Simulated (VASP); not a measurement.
# AlAs (F-43m) in VASP: further runs, part 2 of 2

VASP 6.6.1.

## (3) Band structure, LDA

Contents of POSCAR:

```
AlAs                                    
1.0
    0.0000000000      2.8385561297      2.8385561297
    2.8385561297      0.0000000000      2.8385561297
    2.8385561297      2.8385561297      0.0000000000
  Al              As            
     1     1
Direct
     0.0000000000000000    0.0000000000000000    0.0000000000000000
     0.2500000000000000    0.2500000000000000    0.2500000000000000
```

Contents of INCAR.step1:

```
ALGO = Fast ; EDIFF = 1E-6
ENCUT = 450 ; ISIF = 2
ISMEAR = 0 ; KPAR = 2
LASPH = T ; LCHARG = T
LREAL = F ; LWAVE = F
NELM = 120 ; PREC = Accurate
SIGMA = 0.02
```

Contents of KPOINTS.step1:

```
k-points
0
Gamma
  10 10 10
```

Contents of INCAR.step2:

```
ALGO = Fast ; EDIFF = 1E-6
ENCUT = 450 ; ICHARG = 11
ISIF = 2 ; ISMEAR = 0
KPAR = 2 ; LASPH = T
LCHARG = F ; LREAL = F
LWAVE = F ; NELM = 120
PREC = Accurate ; SIGMA = 0.05
```

Contents of KPOINTS.step2:

```
path GXWKGLUWLK,UX
20
line-mode
reciprocal
 0.0000000000  0.0000000000  0.0000000000  G
 0.5000000000  0.0000000000  0.5000000000  X

 0.5000000000  0.0000000000  0.5000000000  X
 0.5000000000  0.2500000000  0.7500000000  W

 0.5000000000  0.2500000000  0.7500000000  W
 0.3750000000  0.3750000000  0.7500000000  K

 0.3750000000  0.3750000000  0.7500000000  K
 0.0000000000  0.0000000000  0.0000000000  G

 0.0000000000  0.0000000000  0.0000000000  G
 0.5000000000  0.5000000000  0.5000000000  L

 0.5000000000  0.5000000000  0.5000000000  L
 0.6250000000  0.2500000000  0.6250000000  U

 0.6250000000  0.2500000000  0.6250000000  U
 0.5000000000  0.2500000000  0.7500000000  W

 0.5000000000  0.2500000000  0.7500000000  W
 0.5000000000  0.5000000000  0.5000000000  L

 0.5000000000  0.5000000000  0.5000000000  L
 0.3750000000  0.3750000000  0.7500000000  K

 0.6250000000  0.2500000000  0.6250000000  U
 0.5000000000  0.0000000000  0.5000000000  X
```

Potentials or basis: VASP PAW LDA potentials, release 64 (Al, As).

Run with:

```console
cat potpaw_LDA.64/Al/POTCAR potpaw_LDA.64/As/POTCAR > POTCAR
cp INCAR.step1 INCAR
cp KPOINTS.step1 KPOINTS
mpirun -np 2 vasp_std > vasp.out
cp INCAR.step2 INCAR
cp KPOINTS.step2 KPOINTS
mpirun -np 2 vasp_std > vasp.out
```

Run time: 36 s. Hardware: 2 MPI ranks of Intel Xeon Platinum 8175M at 2.50GHz (Skylake/Cascade Lake), shared host; peak memory 0.17 GiB.

The run converged. Its results:

| Item | Value |
| --- | --- |
| Band gap on the k mesh | 1.35 eV, indirect (least direct gap 1.82 eV) |
| Band gap along the path | 1.35 eV, indirect (least direct gap 1.82 eV) |

Levels at the corners of the path, in eV from the valence-band top:
| point | band 1 | band 2 | band 3 | band 4 | band 5 | band 6 | band 7 | band 8 |
| --- | --- | --- | --- | --- | --- | --- | --- | --- |
| Γ | -11.85 | 0.00 | 0.00 | 0.00 | 1.82 | 4.23 | 4.23 | 4.23 |
| X | -9.91 | -5.42 | -2.16 | -2.16 | 1.35 | 2.20 | 10.14 | 10.14 |
| X | -9.91 | -5.42 | -2.16 | -2.16 | 1.35 | 2.20 | 10.14 | 10.14 |
| W | -9.88 | -5.08 | -3.17 | -2.81 | 4.25 | 5.52 | 5.59 | 5.96 |
| W | -9.88 | -5.08 | -3.17 | -2.81 | 4.25 | 5.52 | 5.59 | 5.96 |
| K | -9.94 | -5.16 | -3.40 | -1.79 | 2.15 | 4.87 | 8.06 | 8.15 |
| K | -9.94 | -5.16 | -3.40 | -1.79 | 2.15 | 4.87 | 8.06 | 8.15 |
| Γ | -11.85 | 0.00 | 0.00 | 0.00 | 1.82 | 4.23 | 4.23 | 4.23 |
| Γ | -11.85 | 0.00 | 0.00 | 0.00 | 1.82 | 4.23 | 4.23 | 4.23 |
| L | -10.45 | -5.56 | -0.82 | -0.82 | 1.99 | 4.63 | 4.63 | 7.57 |
| L | -10.45 | -5.56 | -0.82 | -0.82 | 1.99 | 4.63 | 4.63 | 7.57 |
| U | -9.94 | -5.16 | -3.40 | -1.79 | 2.15 | 4.87 | 8.06 | 8.15 |
| U | -9.94 | -5.16 | -3.40 | -1.79 | 2.15 | 4.87 | 8.06 | 8.15 |
| W | -9.88 | -5.08 | -3.17 | -2.81 | 4.25 | 5.52 | 5.59 | 5.96 |
| W | -9.88 | -5.08 | -3.17 | -2.81 | 4.25 | 5.52 | 5.59 | 5.96 |
| L | -10.45 | -5.56 | -0.82 | -0.82 | 1.99 | 4.63 | 4.63 | 7.57 |
| L | -10.45 | -5.56 | -0.82 | -0.82 | 1.99 | 4.63 | 4.63 | 7.57 |
| K | -9.94 | -5.16 | -3.40 | -1.79 | 2.15 | 4.87 | 8.06 | 8.16 |
| U | -9.94 | -5.16 | -3.40 | -1.79 | 2.15 | 4.87 | 8.07 | 8.15 |
| X | -9.91 | -5.42 | -2.16 | -2.16 | 1.35 | 2.20 | 10.14 | 10.14 |

Caveat: the log is that of the step along the path at fixed density, whose energy, stress, charges and moments have no meaning. As with any semilocal functional, this LDA gap is likely too small.

## (4) Band structure, PBE

POSCAR is that of step 3.

Contents of INCAR.step1:

```
ALGO = Fast ; EDIFF = 1E-6
ENCUT = 450 ; GGA = PE
ISIF = 2 ; ISMEAR = 0
KPAR = 2 ; LASPH = T
LCHARG = T ; LREAL = F
LWAVE = F ; NELM = 120
PREC = Accurate ; SIGMA = 0.02
```

KPOINTS.step1 is that of step 3.

Contents of INCAR.step2:

```
ALGO = Fast ; EDIFF = 1E-6
ENCUT = 450 ; GGA = PE
ICHARG = 11 ; ISIF = 2
ISMEAR = 0 ; KPAR = 2
LASPH = T ; LCHARG = F
LREAL = F ; LWAVE = F
NELM = 120 ; PREC = Accurate
SIGMA = 0.05
```

KPOINTS.step2 is that of step 3.

Potentials or basis: VASP PAW PBE potentials, release 64 (Al, As).

Run with:

```console
cat potpaw_PBE.64/Al/POTCAR potpaw_PBE.64/As/POTCAR > POTCAR
cp INCAR.step1 INCAR
cp KPOINTS.step1 KPOINTS
mpirun -np 2 vasp_std > vasp.out
cp INCAR.step2 INCAR
cp KPOINTS.step2 KPOINTS
mpirun -np 2 vasp_std > vasp.out
```

Wall time 35 s (2 MPI ranks of Intel Xeon Platinum 8175M at 2.50GHz (Skylake/Cascade Lake), shared host); peak memory 0.19 GiB.

Results (log left out):

```
Band gap on the k mesh  : 1.45 eV, indirect (least direct gap 1.99 eV)
Band gap along the path : 1.45 eV, indirect (least direct gap 1.99 eV)
```

Levels at the corners of the path, in eV from the valence-band top:
| point | band 2 | band 3 | band 4 | band 5 | band 6 | band 7 |
| --- | --- | --- | --- | --- | --- | --- |
| Γ | 0.00 | 0.00 | 0.00 | 1.99 | 4.27 | 4.27 |
| X | -5.40 | -2.15 | -2.15 | 1.45 | 2.29 | 10.27 |
| X | -5.40 | -2.15 | -2.15 | 1.45 | 2.29 | 10.27 |
| W | -5.07 | -3.15 | -2.80 | 4.32 | 5.60 | 5.67 |
| W | -5.07 | -3.15 | -2.80 | 4.32 | 5.60 | 5.67 |
| K | -5.15 | -3.38 | -1.79 | 2.24 | 4.95 | 8.13 |
| K | -5.15 | -3.38 | -1.79 | 2.24 | 4.95 | 8.13 |
| Γ | 0.00 | 0.00 | 0.00 | 1.99 | 4.27 | 4.27 |
| Γ | 0.00 | 0.00 | 0.00 | 1.99 | 4.27 | 4.27 |
| L | -5.53 | -0.82 | -0.82 | 2.11 | 4.67 | 4.67 |
| L | -5.53 | -0.82 | -0.82 | 2.11 | 4.67 | 4.67 |
| U | -5.15 | -3.38 | -1.79 | 2.24 | 4.95 | 8.13 |
| U | -5.15 | -3.38 | -1.79 | 2.24 | 4.95 | 8.13 |
| W | -5.07 | -3.15 | -2.80 | 4.32 | 5.60 | 5.67 |
| W | -5.07 | -3.15 | -2.80 | 4.32 | 5.60 | 5.67 |
| L | -5.53 | -0.82 | -0.82 | 2.11 | 4.67 | 4.67 |
| L | -5.53 | -0.82 | -0.82 | 2.11 | 4.67 | 4.67 |
| K | -5.15 | -3.38 | -1.79 | 2.24 | 4.95 | 8.13 |
| U | -5.15 | -3.38 | -1.79 | 2.24 | 4.95 | 8.13 |
| X | -5.40 | -2.15 | -2.15 | 1.45 | 2.29 | 10.27 |

Caveat: the log is that of the step along the path at fixed density, whose energy, stress, charges and moments have no meaning.

## (5) Band structure, r2SCAN

Contents of INCAR:

```
ALGO = Normal ; EDIFF = 1E-6
ENCUT = 450 ; ISIF = 2
ISMEAR = 0 ; KPAR = 2
LASPH = T ; LCHARG = F
LMIXTAU = T ; LREAL = F
LWAVE = F ; METAGGA = R2SCAN
NELM = 120 ; PREC = Accurate
SIGMA = 0.02
```

Contents of KPOINTS:

```
k-points
0
Gamma
  10 10 10
```

POSCAR is that of step 4.

Contents of KPOINTS_OPT:

```
path GXWKGLUWLK,UX
20
line-mode
reciprocal
 0.0000000000  0.0000000000  0.0000000000  G
 0.5000000000  0.0000000000  0.5000000000  X

 0.5000000000  0.0000000000  0.5000000000  X
 0.5000000000  0.2500000000  0.7500000000  W

 0.5000000000  0.2500000000  0.7500000000  W
 0.3750000000  0.3750000000  0.7500000000  K

 0.3750000000  0.3750000000  0.7500000000  K
 0.0000000000  0.0000000000  0.0000000000  G

 0.0000000000  0.0000000000  0.0000000000  G
 0.5000000000  0.5000000000  0.5000000000  L

 0.5000000000  0.5000000000  0.5000000000  L
 0.6250000000  0.2500000000  0.6250000000  U

 0.6250000000  0.2500000000  0.6250000000  U
 0.5000000000  0.2500000000  0.7500000000  W

 0.5000000000  0.2500000000  0.7500000000  W
 0.5000000000  0.5000000000  0.5000000000  L

 0.5000000000  0.5000000000  0.5000000000  L
 0.3750000000  0.3750000000  0.7500000000  K

 0.6250000000  0.2500000000  0.6250000000  U
 0.5000000000  0.0000000000  0.5000000000  X
```

Run with:

```console
cat potpaw_PBE.64/Al/POTCAR potpaw_PBE.64/As/POTCAR > POTCAR
mpirun -np 2 vasp_std > vasp.out
```

Wall time 2.3 min (2 MPI ranks of Intel Xeon Platinum 8175M at 2.50GHz (Skylake/Cascade Lake), shared host); peak memory 0.16 GiB.

The run converged. Its results:

```
Free energy             : -22.6960 eV
Pressure                : 0.0 GPa
Band gap on the k mesh  : 1.80 eV, indirect (least direct gap 2.63 eV)
Band gap along the path : 1.81 eV, indirect (least direct gap 2.63 eV)
```

Levels at the corners of the path, in eV from the valence-band top:
| point | band 1 | band 2 | band 3 | band 4 | band 5 | band 6 | band 7 | band 8 |
| --- | --- | --- | --- | --- | --- | --- | --- | --- |
| Γ | -12.27 | 0.00 | 0.00 | 0.00 | 2.63 | 4.69 | 4.69 | 4.69 |
| X | -10.23 | -5.51 | -2.22 | -2.22 | 1.81 | 2.68 | 11.11 | 11.11 |
| X | -10.23 | -5.51 | -2.22 | -2.22 | 1.81 | 2.68 | 11.11 | 11.11 |
| W | -10.20 | -5.15 | -3.23 | -2.85 | 4.72 | 6.13 | 6.27 | 6.54 |
| W | -10.20 | -5.15 | -3.23 | -2.85 | 4.72 | 6.13 | 6.27 | 6.54 |
| K | -10.27 | -5.24 | -3.46 | -1.84 | 2.63 | 5.42 | 8.76 | 9.02 |
| K | -10.27 | -5.24 | -3.46 | -1.84 | 2.63 | 5.42 | 8.76 | 9.02 |
| Γ | -12.27 | 0.00 | 0.00 | 0.00 | 2.63 | 4.69 | 4.69 | 4.69 |
| Γ | -12.27 | 0.00 | 0.00 | 0.00 | 2.63 | 4.69 | 4.69 | 4.69 |
| L | -10.80 | -5.66 | -0.84 | -0.84 | 2.62 | 5.10 | 5.10 | 8.38 |
| L | -10.80 | -5.66 | -0.84 | -0.84 | 2.62 | 5.10 | 5.10 | 8.38 |
| U | -10.27 | -5.24 | -3.46 | -1.84 | 2.63 | 5.42 | 8.76 | 9.02 |
| U | -10.27 | -5.24 | -3.46 | -1.84 | 2.63 | 5.42 | 8.76 | 9.02 |
| W | -10.20 | -5.15 | -3.23 | -2.85 | 4.72 | 6.13 | 6.27 | 6.54 |
| W | -10.20 | -5.15 | -3.23 | -2.85 | 4.72 | 6.13 | 6.27 | 6.54 |
| L | -10.80 | -5.66 | -0.84 | -0.84 | 2.62 | 5.10 | 5.10 | 8.38 |
| L | -10.80 | -5.66 | -0.84 | -0.84 | 2.62 | 5.10 | 5.10 | 8.38 |
| K | -10.27 | -5.24 | -3.46 | -1.84 | 2.63 | 5.42 | 8.76 | 9.02 |
| U | -10.27 | -5.24 | -3.46 | -1.84 | 2.63 | 5.42 | 8.76 | 9.02 |
| X | -10.23 | -5.51 | -2.22 | -2.22 | 1.81 | 2.68 | 11.11 | 11.11 |

Caveat: the PAW data sets were made with another functional, which shifts forces and pressure a little. r2SCAN opens gaps a little over a GGA but as a rule still falls short of measured ones.

## (6) The runs side by side

```tsv
task	level	potentials or basis	further INCAR settings	gap on the mesh (eV)
dielectric tensor	PBE	VASP PAW PBE potentials, release 64 (Al, As)	ALGO = Fast; EDIFF = 1e-08; IBRION = 8	1.45
band structure	LDA	VASP PAW LDA potentials, release 64 (Al, As)	ALGO = Fast; EDIFF = 1e-06	1.35
band structure	PBE	VASP PAW PBE potentials, release 64 (Al, As)	ALGO = Fast; EDIFF = 1e-06	1.45
band structure	r2SCAN	VASP PAW PBE potentials, release 64 (Al, As)	ALGO = Normal; EDIFF = 1e-06	1.80
```

Alike in all rows: no spin polarisation; cell as given; k mesh 10 × 10 × 10; cutoff (eV) 450; smearing gaussian 0.02 eV.

Caveats: the PAW data sets were made with another functional, which shifts forces and pressure a little (some runs).

Total energies depend on the potentials used, so only differences within one code and one set of settings carry meaning.

## (7) How close it comes

Step 2. A measured high-frequency dielectric constant of AlAs is 8.16 (a printed reference work, textbook); the calculated 9.50 misses it by +16.4 %.
